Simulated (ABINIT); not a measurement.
Crystal: TiRh.

```
Rh Ti
1.0
     2.98800    0.00000    0.00000
     0.00000    2.98800    0.00000
     0.00000    0.00000    3.35000
Rh Ti
1 1
Direct
  0.00000 0.00000 0.00000
  0.50000 0.50000 0.50000
```

Base run:

* Program: ABINIT 10.8.3 (patched build)
* Functional: WC
* Potentials or basis: JTH PAW PBE v2.0
* Cutoff: 517 eV
* k mesh: 9 × 9 × 8
* Occupations: fermi-dirac, width 0.05 eV
* Spin: no spin polarisation

Its results: band gap on the k mesh none (metal or under the smearing width); pressure -5.5 GPa.

Question: After a change of settings the same cell gave: band gap on the k mesh none (metal or under the smearing width); pressure -6.4 GPa. Which change was it?
A. functional from WC to PBEsol
B. functional from WC to RPBE
C. functional from WC to PBE
D. functional from WC to PW91

Answer: A.

Caveats: the PAW data sets were made with another functional, which shifts forces and pressure a little.

Run times: 11 timed runs behind this (inputs of 2 atoms) took 43 s to 2.9 min of wall time each (median 49 s), on one thread of Arm Neoverse V2. For example: PBE single point, 43 s; PBEsol single point, 56 s. Each time covers all that its run computed. The hosts were shared with other jobs.
